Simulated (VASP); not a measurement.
Crystal: InTe.

```
In Te
1.0
     0.00000    3.14338    3.14338
     3.14338    0.00000    3.14338
     3.14338    3.14338    0.00000
In Te
1 1
Cartesian
  0.0000 0.0000 0.0000
  3.1434 3.1434 3.1434
```

| Item | Value |
| --- | --- |
| Program | VASP 6.6.1 |
| Task | relaxation of cell and atoms |
| Functional | PBEsol |
| Potentials or basis | VASP PAW PBE potentials, release 64 (In_d, Te) |
| Cutoff | 600 eV |
| k mesh | 12 × 12 × 12 |
| Occupations | gaussian, width 0.1 eV |
| Spin | no spin polarisation |

At the start: pressure -2.5 GPa; volume 31.06 Å³/atom.

How do energy, volume and symmetry change on relaxing?

Over 5 steps the energy falls by 15.7 meV/atom and the volume is 29.23 Å³/atom (-5.9 %); space group Fm-3m (No. 225, to 0.05 Å).

The path:
| step | energy change (eV) | largest force (eV/Å) | pressure (GPa) | volume (Å³) |
| --- | --- | --- | --- | --- |
| 1 | 0.0000 | 0.0000 | -2.51 | 62.12 |
| 2 | -0.0304 | 0.0000 | 0.46 | 57.84 |
| 3 | -0.0313 | 0.0000 | 0.11 | 58.38 |
| 4 | -0.0313 | 0.0000 | -0.05 | 58.53 |
| 5 | -0.0313 | 0.0000 | -0.02 | 58.46 |

Final structure:
```cif
data_structure
_symmetry_space_group_name_H-M 'P 1'
_symmetry_Int_Tables_number 1
_cell_length_a 4.3565
_cell_length_b 4.3565
_cell_length_c 4.3565
_cell_angle_alpha 60.000
_cell_angle_beta 60.000
_cell_angle_gamma 60.000
_cell_volume 58.46
loop_
_atom_site_label
_atom_site_type_symbol
_atom_site_fract_x
_atom_site_fract_y
_atom_site_fract_z
_atom_site_occupancy
In1 In 0.00000 0.00000 0.00000 1
Te1 Te 0.50000 0.50000 0.50000 1
```

Caveat: the PAW data sets were made with another functional, which shifts forces and pressure a little.

Timing: the PBEsol cell relaxation behind this (2 atoms in its input) took 4.9 min (wall time) on one MPI rank of Intel Xeon Platinum 8488C (Sapphire Rapids). Command: `mpirun -np 1 vasp_std > vasp.out`. The host was shared, so the time is rough.
